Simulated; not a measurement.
Crystal: ZnF2.

```xyz
6
Lattice="4.7048 0.0000 0.0000 0.0000 4.7048 0.0000 0.0000 0.0000 3.1338" Properties=species:S:1:pos:R:3 pbc="T T T"
Zn    2.3524    2.3524    1.5669
Zn    0.0000    0.0000    0.0000
F     3.7751    0.9297    1.5669
F     3.2821    3.2821    0.0000
F     0.9297    3.7751    1.5669
F     1.4227    1.4227    0.0000
```

```yaml
Program: an electronic-structure code
Task: relaxation of cell and atoms
Functional: PBE
Potentials_or_basis: PseudoDojo stringent (PBE files)
Cutoff: 1143 eV
Density_cutoff: 4572 eV
k_mesh: 6 × 6 × 9
Occupations: fermi-dirac, width 0.05 eV
Spin: no spin polarisation
```

At the start: volume 11.56 Å³/atom.

Where does the relaxation end?

It ends after 9 steps and the volume is 12.13 Å³/atom (+4.9 %); space group P4_2/mnm (No. 136, to 0.05 Å).

The path:
```tsv
step	energy change (eV)	largest force (eV/Å)	volume (Å³)
1	0.0000	0.0292	69.37
2	-0.0366	0.0402	70.86
3	-0.0512	0.0371	72.50
4	-0.0517	0.0135	72.57
5	-0.0521	0.0017	72.71
6	-0.0521	0.0002	72.72
7	-0.0531	0.0001	72.72
8	-0.0531	0.0000	72.78
9	-0.0531	0.0000	72.78
```

Final structure:
```cif
data_structure
_symmetry_space_group_name_H-M 'P 1'
_symmetry_Int_Tables_number 1
_cell_length_a 4.7914
_cell_length_b 4.7914
_cell_length_c 3.1703
_cell_angle_alpha 90.000
_cell_angle_beta 90.000
_cell_angle_gamma 90.000
_cell_volume 72.78
loop_
_atom_site_label
_atom_site_type_symbol
_atom_site_fract_x
_atom_site_fract_y
_atom_site_fract_z
_atom_site_occupancy
Zn1 Zn 0.50000 0.50000 0.50000 1
Zn2 Zn 0.00000 0.00000 0.00000 1
F1 F 0.80443 0.19557 0.50000 1
F2 F 0.69557 0.69557 0.00000 1
F3 F 0.19557 0.80443 0.50000 1
F4 F 0.30443 0.30443 0.00000 1
```

Caveat: the plane-wave basis is chosen anew once the cell has moved, so the energies of steps on either side of that aren't comparable.

The PBE cell relaxation behind this (6 atoms in its input) took 1.9 min of wall time on 2 threads of Arm Neoverse V2, with a peak memory of 0.7 GiB. Launch command: `dft run input.yaml --threads 2 --pin off --max-ram 5632MiB --backend cpu --events-out ev --progress --plain --runs-dir out`. The host was shared, so the time is rough. The program was a development build.
